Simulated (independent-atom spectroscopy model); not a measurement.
**Photoelectron survey of BaGeF₆**

Material: BaGeF₆, density 4.934 g/cm³ (from a cell in the Crystallography Open Database). Peak areas are calculated for a homogeneous solid (computed cross sections, dipole angular factors, TPP-2M paths, tabulated binding energies of the elements, no chemical shifts). The TPP-2M gap parameter is set to 0, which shortens the paths if the solid is an insulator. Listed are full shells bound by more than 14 eV, with kinetic energy above 150 eV and area above 1 % of the strongest (a doublet is listed only if both partners pass the cuts on binding and kinetic energy, and then whole if its stronger partner passes 1 %); Auger lines and the 2s levels of N, O and F are left out, and shallow levels are bands in real solids.

Conditions: photon energy 1486.7 eV, 60° between source and analyser.

```
binding energy (eV)  assignment  relative intensity
               14.8    Ba 5p3/2                 2.4
               17.0    Ba 5p1/2                 1.2
               29.2    Ge 3d5/2                 4.7
               29.8    Ge 3d3/2                 3.2
               30.3       Ba 5s                 1.2
               89.9    Ba 4d5/2                19.1
               92.6    Ba 4d3/2                13.2
              120.8    Ge 3p3/2                13.2
              124.9    Ge 3p1/2                 6.8
              178.6    Ba 4p3/2                14.6
              180.1       Ge 3s                 6.7
              192.0    Ba 4p1/2                 7.1
              253.5       Ba 4s                 5.9
              685.4        F 1s               100.0
              780.5    Ba 3d5/2                82.8
              795.7    Ba 3d3/2                56.3
             1063.0    Ba 3p3/2                27.7
             1137.0    Ba 3p1/2                11.2
             1217.0    Ge 2p3/2                41.4
             1248.1    Ge 2p1/2                19.8
             1293.0       Ba 3s                 5.9
```
